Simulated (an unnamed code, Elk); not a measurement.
Core levels of HfB$_{2}$

```yaml
crystal:
  lattice:
    - [3.14000, 0.00000, 0.00000]
    - [-1.57000, 2.71932, 0.00000]
    - [0.00000, 0.00000, 3.48000]
  atoms:
    - { symbol: Hf, position: [0.00000, 0.00000, 0.00000] }
    - { symbol: B, position: [0.33333, 0.66667, 0.50000] }
    - { symbol: B, position: [0.66667, 0.33333, 0.50000] }
```

Atom numbers follow the list: Hf1, B2, B3.

The cell is COD entry 1510711, as deposited and not checked against the literature; nothing was relaxed.

Method: DFT, PBE, all-electron APW+lo, Dirac cores, scalar-relativistic bands (Elk 11.2.3 with local patches).

Settings: a Γ-centred 11×11×8 k mesh, Fermi–Dirac smearing of 0.0816 eV, R·Kmax = 8 on the mean sphere radius, lmax = 10, no spin polarisation; the unnamed code's LAPW agrees with Elk's plain run of this crystal in finding no gap (where the two part, Elk's levels and gaps are left out).

Levels are Kohn–Sham eigenvalues in eV below the Fermi level. Cores are solved by the Dirac equation on point nuclei, without Breit or QED terms; the bands are scalar-relativistic. These are initial-state values: measured binding energies are usually larger (except deep s levels of the heaviest atoms), while splittings and shifts carry over better.

B2 (sphere radius 1.56 bohr, 3.48 e inside): 1s 173.47

(1) List the core levels of Hf1.

Shifts from these values (positive: deeper below the Fermi level) under changes of the run:

```tsv
change	Hf1 1s (eV)	Hf1 4d5/2 (eV)	B2 1s (eV)
volume scaled by 0.94	-0.28	-0.25	-0.27
volume scaled by 0.98	-0.09	-0.08	-0.09
volume scaled by 1.01	+0.04	+0.04	+0.04
volume scaled by 1.04	+0.18	+0.16	+0.17
volume scaled by 0.96	-0.18	-0.17	-0.18
volume scaled by 0.99	-0.05	-0.04	-0.04
volume scaled by 1.02	+0.09	+0.08	+0.09
volume scaled by 1.06	+0.26	+0.24	+0.25
```

## Answers

(1) 1s 65197.0, 2s 11138.6, 2p1/2 10637.0, 2p3/2 9445.0, 3s 2534.0, 3p1/2 2311.9, 3p3/2 2056.4, 3d3/2 1680.85, 3d5/2 1625.14, 4s 506.45, 4p1/2 415.46, 4p3/2 356.99, 4d3/2 207.57, 4d5/2 196.87.

Wall time of the runs with 3 atoms in the input: unnamed code, 59 s. They ran on one thread of Arm Neoverse V1 or Intel Xeon 6975P-C (Granite Rapids). The times give a sense of scale. The hosts were shared, so the times are rough. The unnamed code was a development build.
